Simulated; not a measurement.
# GaSb: the effect of functional

Crystal: GaSb.

```
Sb Ga
1.0
    -1.57638    2.71020    2.93139
     1.57638   -2.71020    2.93139
     1.57638    2.71020   -2.93139
Sb Ga
1 1
Direct
  0.50000 0.50000 0.00000
  0.00000 0.00000 0.00000
```

Measurements of this composition are mostly on another form, of space group No. 216.

The cell isn't the ideal one: volume scaled by 1.04.

Alike in all runs:

| Property | Result |
| --- | --- |
| Program | unnamed code |
| Task | single point |
| Potentials or basis | all-electron LAPW, scalar-relativistic |
| Cutoff | 215 eV (chosen from the basis error) |
| Basis error allowed | 0.001 eV/atom |
| k mesh | 10 × 10 × 10 |
| Occupations | fermi-dirac, width 0.05 eV |
| Spin | no spin polarisation |

```csv
functional,pressure (GPa)
LDA,?
PBEsol,-4.8
r2SCAN,-3.6
```

**Question.** What does the run with functional LDA give?

**Answer.** Pressure -6.0 GPa.

Run times: 3 timed runs behind this (inputs of 2 atoms) needed 20 to 25 s of wall time each, on one thread of Intel Xeon Platinum 8559C (Emerald Rapids). The hosts were shared, and the program was a development build.
